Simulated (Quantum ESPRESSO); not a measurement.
# YbO (Fm-3m) in Quantum ESPRESSO: reference runs

Reference runs on YbO: the cell as given and a disturbed copy.

Program: Quantum ESPRESSO 7.5. These are calculated values, not measurements. Logs are shortened: lines on timing, memory, paths and dates and some standing lists are left out, and cuts for length are marked.

## 1. Starting point

It takes space group Fm-3m (No. 225, cubic). The conventional cell has a = 4.860 Å, b = 4.860 Å, c = 4.860 Å, α = 90.00°, β = 90.00°, γ = 90.00°. Yb (site symmetry m-3m) is surrounded by 6 O at 2.43 Å. Around O (site symmetry m-3m) lie 6 Yb at 2.43 Å.

## 2. Single point, PBE, collinear spin, ferromagnetic start

Input file pw.in:

```
&CONTROL
  calculation = 'scf'
  prefix = 'pwscf'
  outdir = './tmp'
  pseudo_dir = './pseudo'
  tprnfor = .true.
  tstress = .true.
  disk_io = 'low'
/
&SYSTEM
  ibrav = 0
  nat = 2
  ntyp = 2
  ecutwfc = 55
  ecutrho = 440
  nbnd = 25
  occupations = 'smearing'
  smearing = 'fd'
  degauss = 0.00367493
  nspin = 2
  starting_magnetization(1) = 0.0417
  starting_magnetization(2) = 0
/
&ELECTRONS
  conv_thr = 4d-10
  electron_maxstep = 120
  mixing_beta = 0.3
/
ATOMIC_SPECIES
Yb   173.0540 Yb.paw.z_24.atompaw.wentzcovitch.v1.2.upf
O     15.9990 O.pbe-n-kjpaw_psl.0.1.UPF
CELL_PARAMETERS angstrom
   0.0000000000    2.4300000000    2.4300000000
   2.4300000000    0.0000000000    2.4300000000
   2.4300000000    2.4300000000    0.0000000000
ATOMIC_POSITIONS crystal
Yb     0.0000000000    0.0000000000    0.0000000000
O      0.5000000000    0.5000000000    0.5000000000
K_POINTS automatic
9 9 9 0 0 0
```

Input file pp_density.in:

```
&INPUTPP
  prefix = 'pwscf'
  outdir = './tmp'
  filplot = 'density.dat'
  plot_num = 0
/
&PLOT
  nfile = 1
  filepp(1) = 'density.dat'
  iflag = 3
  output_format = 6
  fileout = 'density.cube'
/
```

Input file pp_potential.in:

```
&INPUTPP
  prefix = 'pwscf'
  outdir = './tmp'
  filplot = 'potential.dat'
  plot_num = 11
/
&PLOT
  nfile = 1
  filepp(1) = 'potential.dat'
  iflag = 3
  output_format = 6
  fileout = 'potential.cube'
/
```

Input file pp_spin.in:

```
&INPUTPP
  prefix = 'pwscf'
  outdir = './tmp'
  filplot = 'spin.dat'
  plot_num = 6
/
&PLOT
  nfile = 1
  filepp(1) = 'spin.dat'
  iflag = 3
  output_format = 6
  fileout = 'spin.cube'
/
```

Potentials or basis: SSSP 1.3 efficiency PBE.

The run is started by

```bash
> OMP_NUM_THREADS=1 pw.x -in pw.in > pw.out
> OMP_NUM_THREADS=1 pp.x -in pp_density.in > pp_density.out
> OMP_NUM_THREADS=1 pp.x -in pp_potential.in > pp_potential.out
> OMP_NUM_THREADS=1 pp.x -in pp_spin.in > pp_spin.out
```

pw.out:

```text
This program is part of the open-source Quantum ESPRESSO suite
     for quantum simulation of materials; please cite
         "P. Giannozzi et al., J. Phys.:Condens. Matter 21 395502 (2009);
         "P. Giannozzi et al., J. Phys.:Condens. Matter 29 465901 (2017);
         "P. Giannozzi et al., J. Chem. Phys. 152 154105 (2020);
     in publications or presentations arising from this work. More details at

     file Yb.paw.z_24.atompaw.wentzcovitch.v1.2.upf: wavefunction(s)  6S 0P 5D 0D 4F 0F renormalized
     file O.pbe-n-kjpaw_psl.0.1.UPF: wavefunction(s)  2P renormalized
     Message from routine setup:
     using ibrav=0 with symmetry is DISCOURAGED, use correct ibrav instead

     G-vector sticks info
     --------------------
     sticks:   dense  smooth     PW     G-vecs:    dense   smooth      PW
     Sum        1285     649    199                30395    10777    1837

     Using Slab Decomposition

     bravais-lattice index     =            0
     lattice parameter (alat)  =       6.4941  a.u.
     unit-cell volume          =     193.6624 (a.u.)^3
     number of atoms/cell      =            2
     number of atomic types    =            2
     number of electrons       =        30.00
     number of Kohn-Sham states=           25
     kinetic-energy cutoff     =      55.0000  Ry
     charge density cutoff     =     440.0000  Ry
     scf convergence threshold =      4.0E-10
     mixing beta               =       0.3000
     number of iterations used =            8  plain     mixing
     Exchange-correlation= SLA  PW   PBX  PBC
                           (   1   4   3   4   0   0   0)

     celldm(1)=   6.494117  celldm(2)=   0.000000  celldm(3)=   0.000000
     celldm(4)=   0.000000  celldm(5)=   0.000000  celldm(6)=   0.000000

     crystal axes: (cart. coord. in units of alat)
               a(1) = (   0.000000   0.707107   0.707107 )
               a(2) = (   0.707107   0.000000   0.707107 )
               a(3) = (   0.707107   0.707107   0.000000 )

     reciprocal axes: (cart. coord. in units 2 pi/alat)
               b(1) = ( -0.707107  0.707107  0.707107 )
               b(2) = (  0.707107 -0.707107  0.707107 )
               b(3) = (  0.707107  0.707107 -0.707107 )

     PseudoPot. # 1 for Yb read from file:
     Yb.paw.z_24.atompaw.wentzcovitch.v1.2.upf
     Pseudo is Projector augmented-wave + core cor, Zval = 24.0
     Generated using ATOMPAW code
     Shape of augmentation charge: BESSEL
     Using radial grid of 1117 points,  8 beta functions with:
                l(1) =   0
                l(2) =   0
                l(3) =   1
                l(4) =   1
                l(5) =   2
                l(6) =   2
                l(7) =   3
                l(8) =   3
     Q(r) pseudized with 0 coefficients

     PseudoPot. # 2 for O  read from file:
     O.pbe-n-kjpaw_psl.0.1.UPF
     Pseudo is Projector augmented-wave + core cor, Zval =  6.0
     Generated using "atomic" code by A. Dal Corso  v.5.0.99 svn rev. 10869
     Shape of augmentation charge: BESSEL
     Using radial grid of 1095 points,  4 beta functions with:
                l(1) =   0
                l(2) =   0
                l(3) =   1
                l(4) =   1
     Q(r) pseudized with 0 coefficients

     atomic species   valence    mass     pseudopotential
     Yb               24.00   173.05400     Yb( 1.00)
     O                 6.00    15.99900     O ( 1.00)

     Starting magnetic structure
     atomic species   magnetization
     Yb              0.042
     O               0.000

     48 Sym. Ops., with inversion, found

   Cartesian axes

     site n.     atom                  positions (alat units)
         1        Yb     tau(   1) = (   0.0000000   0.0000000   0.0000000  )
         2        O      tau(   2) = (   0.7071068   0.7071068   0.7071068  )

     number of k points=    35  Fermi-Dirac smearing, width (Ry)=  0.0037
                       cart. coord. in units 2pi/alat
        k(    1) = (   0.0000000   0.0000000   0.0000000), wk =   0.0013717
        k(    2) = (   0.0785674   0.0785674  -0.0785674), wk =   0.0109739
        k(    3) = (   0.1571348   0.1571348  -0.1571348), wk =   0.0109739
        k(    4) = (   0.2357023   0.2357023  -0.2357023), wk =   0.0109739
        k(    5) = (   0.3142697   0.3142697  -0.3142697), wk =   0.0109739
        k(    6) = (   0.1571348   0.0000000  -0.0000000), wk =   0.0082305
[... 27 lines left out ...]
        k(   34) = (  -0.0000000  -0.4714045   0.6285394), wk =   0.0329218
        k(   35) = (  -0.0785674  -0.3928371   0.7071068), wk =   0.0329218

     Dense  grid:    30395 G-vectors     FFT dimensions: (  45,  45,  45)

     Smooth grid:    10777 G-vectors     FFT dimensions: (  32,  32,  32)

     Generating pointlists ...
     new r_m :   0.2917 (alat units)  1.8942 (a.u.) for type    1
     new r_m :   0.2917 (alat units)  1.8942 (a.u.) for type    2

     Initial potential from superposition of free atoms

     starting charge      29.9960, renormalised to      30.0000
     Starting wfcs are   36 randomized atomic wfcs

     Self-consistent Calculation

     iteration #  1     ecut=    55.00 Ry     beta= 0.30
     Davidson diagonalization with overlap
     ethr =  1.00E-02,  avg # of iterations =  7.6

     total energy              =   -1052.86638384 Ry
     estimated scf accuracy    <       0.55021334 Ry

     total magnetization       =     0.00 Bohr mag/cell
     absolute magnetization    =     0.04 Bohr mag/cell

     iteration #  2     ecut=    55.00 Ry     beta= 0.30
     Davidson diagonalization with overlap
     ethr =  1.83E-03,  avg # of iterations =  2.0

     total energy              =   -1052.84988522 Ry
     estimated scf accuracy    <       0.46348915 Ry

     total magnetization       =     0.58 Bohr mag/cell
     absolute magnetization    =     0.61 Bohr mag/cell
[... 51 lines left out ...]
     iteration #  8     ecut=    55.00 Ry     beta= 0.30
     Davidson diagonalization with overlap
     ethr =  1.81E-05,  avg # of iterations =  1.2

     total energy              =   -1053.04359566 Ry
     estimated scf accuracy    <       0.00004095 Ry

     total magnetization       =     0.03 Bohr mag/cell
     absolute magnetization    =     0.04 Bohr mag/cell

     iteration #  9     ecut=    55.00 Ry     beta= 0.30
     Davidson diagonalization with overlap
     c_bands:  1 eigenvalues not converged
     ethr =  1.36E-07,  avg # of iterations =  4.0

     total energy              =   -1053.04361535 Ry
     estimated scf accuracy    <       0.00030710 Ry

     total magnetization       =     0.02 Bohr mag/cell
     absolute magnetization    =     0.03 Bohr mag/cell

     iteration # 10     ecut=    55.00 Ry     beta= 0.30
     Davidson diagonalization with overlap
     ethr =  1.36E-07,  avg # of iterations =  1.1

     total energy              =   -1053.04357822 Ry
     estimated scf accuracy    <       0.00010152 Ry

     total magnetization       =     0.01 Bohr mag/cell
     absolute magnetization    =     0.03 Bohr mag/cell

     iteration # 11     ecut=    55.00 Ry     beta= 0.30
     Davidson diagonalization with overlap
     ethr =  1.36E-07,  avg # of iterations =  2.0
[... 77 lines left out ...]
     iteration # 19     ecut=    55.00 Ry     beta= 0.30
     Davidson diagonalization with overlap
     ethr =  1.74E-12,  avg # of iterations =  2.2

     total energy              =   -1053.04361888 Ry
     estimated scf accuracy    <          6.8E-10 Ry

     total magnetization       =     0.00 Bohr mag/cell
     absolute magnetization    =     0.00 Bohr mag/cell

     iteration # 20     ecut=    55.00 Ry     beta= 0.30
     Davidson diagonalization with overlap
     ethr =  1.74E-12,  avg # of iterations =  1.0

     Magnetic moment per site  (integrated on atomic sphere of radius R)
     atom   1 (R=0.292)  charge= 20.9504  magn= -0.0000
     atom   2 (R=0.292)  charge=  6.3194  magn= -0.0000

     End of self-consistent calculation

 ------ SPIN UP ------------

          k = 0.0000 0.0000 0.0000 (  1363 PWs)   bands (ev):

   -34.4011  -6.4357  -6.4357  -6.4357  -2.3705  13.0383  13.0383  13.0383
    16.8593  16.9354  17.2521  17.2521  17.2521  17.4719  17.4719  17.4719
    19.9186  19.9186  19.9186  22.3127  22.3127  27.9002  40.3896  40.3896
    40.3896

          k = 0.0786 0.0786-0.0786 (  1351 PWs)   bands (ev):

   -34.3951  -6.6054  -6.4443  -6.4443  -2.1857  12.5488  12.8858  12.8858
    16.9307  17.2194  17.2194  17.2529  17.3126  17.4153  17.4153  17.6460
    19.8812  20.2246  20.2246  22.7127  22.7127  28.7245  38.0545  39.3862
    39.3862

          k = 0.1571 0.1571-0.1571 (  1339 PWs)   bands (ev):

   -34.3800  -6.9827  -6.4661  -6.4661  -1.7692  11.6252  12.5266  12.5266
    16.9316  17.1533  17.1533  17.2548  17.2779  17.3156  17.3156  19.0727
    19.9283  21.0379  21.0379  23.7310  23.7310  30.5934  34.8620  36.4215
    36.4215
[... 213 lines left out ...]
   -34.3338  -7.0445  -6.9599  -6.7254  -1.7516  11.9133  12.3176  12.4892
    16.9928  17.0774  17.1155  17.1442  17.1781  17.2001  17.2807  18.6357
    21.6376  22.9395  25.1496  25.4715  26.0986  28.4095  30.4974  32.1436
    36.9282

          k =-0.0786-0.3928 0.7071 (  1335 PWs)   bands (ev):

   -34.3345  -7.0700  -6.8959  -6.7846  -1.6662  11.6916  12.3017  12.4325
    17.0302  17.0580  17.1294  17.1298  17.2030  17.2038  17.2393  19.4918
    20.5641  23.0459  25.2180  25.6743  26.2149  28.8541  30.0103  32.3278
    37.0700

 ------ SPIN DOWN ----------

          k = 0.0000 0.0000 0.0000 (  1363 PWs)   bands (ev):

   -34.4011  -6.4357  -6.4357  -6.4357  -2.3705  13.0383  13.0383  13.0383
    16.8594  16.9354  17.2521  17.2521  17.2521  17.4719  17.4719  17.4719
    19.9186  19.9186  19.9186  22.3127  22.3127  27.9003  40.3897  40.3897
    40.3897

          k = 0.0786 0.0786-0.0786 (  1351 PWs)   bands (ev):

   -34.3951  -6.6054  -6.4443  -6.4443  -2.1857  12.5488  12.8858  12.8858
    16.9306  17.2194  17.2194  17.2529  17.3126  17.4152  17.4152  17.6460
    19.8812  20.2246  20.2246  22.7127  22.7127  28.7247  38.0546  39.3862
    39.3862

          k = 0.1571 0.1571-0.1571 (  1339 PWs)   bands (ev):

   -34.3800  -6.9827  -6.4660  -6.4660  -1.7692  11.6252  12.5265  12.5265
    16.9316  17.1533  17.1533  17.2548  17.2779  17.3156  17.3156  19.0728
    19.9284  21.0379  21.0379  23.7310  23.7310  30.5935  34.8621  36.4216
    36.4216
[... 213 lines left out ...]
   -34.3338  -7.0445  -6.9599  -6.7254  -1.7516  11.9133  12.3176  12.4892
    16.9928  17.0774  17.1155  17.1442  17.1781  17.2001  17.2807  18.6358
    21.6377  22.9395  25.1496  25.4715  26.0986  28.4096  30.4974  32.1436
    36.9282

          k =-0.0786-0.3928 0.7071 (  1335 PWs)   bands (ev):

   -34.3345  -7.0700  -6.8959  -6.7846  -1.6663  11.6916  12.3017  12.4325
    17.0302  17.0580  17.1294  17.1298  17.2030  17.2038  17.2393  19.4919
    20.5641  23.0459  25.2180  25.6743  26.2149  28.8541  30.0104  32.3278
    37.0702

     the Fermi energy is    17.5385 ev

!    total energy              =   -1053.04361888 Ry
     total all-electron energy =     -1161.890511 Ry
     estimated scf accuracy    <          2.7E-11 Ry
     smearing contrib. (-TS)   =      -0.00106563 Ry
     internal energy E=F+TS    =   -1053.04255324 Ry

     The total energy is F=E-TS. E is the sum of the following terms:
     one-electron contribution =    -322.93898544 Ry
     hartree contribution      =     151.48983035 Ry
     xc contribution           =     -45.96573500 Ry
     ewald contribution        =    -339.69460289 Ry
     one-center paw contrib.   =    -495.93306027 Ry

     total magnetization       =    -0.00 Bohr mag/cell
     absolute magnetization    =     0.00 Bohr mag/cell

     convergence has been achieved in  20 iterations

     Forces acting on atoms (cartesian axes, Ry/au):

     atom    1 type  1   force =    -0.00000000   -0.00000000    0.00000000
     atom    2 type  2   force =    -0.00000000   -0.00000000    0.00000000

     Total force =     0.000000     Total SCF correction =     0.000000

     Computing stress (Cartesian axis) and pressure

          total   stress  (Ry/bohr**3)                   (kbar)     P=      -34.15
  -0.00023216  -0.00000000  -0.00000000          -34.15       -0.00       -0.00
  -0.00000000  -0.00023216  -0.00000000           -0.00      -34.15       -0.00
  -0.00000000  -0.00000000  -0.00023216           -0.00       -0.00      -34.15

=------------------------------------------------------------------------------=
   JOB DONE.
=------------------------------------------------------------------------------=
```

Wall time 2.3 min (1 thread of Arm Neoverse V1, shared host); peak memory 0.37 GiB.

What came out:

```
Free energy                                           : -14327.3883 eV
Pressure                                              : -3.4 GPa
Band gap on the k mesh                                : none (metal or under the smearing width)
Net moment                                            : 0.00 μB per cell
Absolute moment                                       : 0.00 μB per cell
Valence electrons inside the program's atomic spheres : Yb 20.95; O 6.32
```

Caveat: spin-orbit coupling is left out, which moves the levels of the heavy elements; without U or exact exchange the f levels are misplaced, which can shift volumes. With open d or f shells a metallic result of PBE can be an artefact of self-interaction; +U or a hybrid may open a gap.

[end of part 1 of 2]
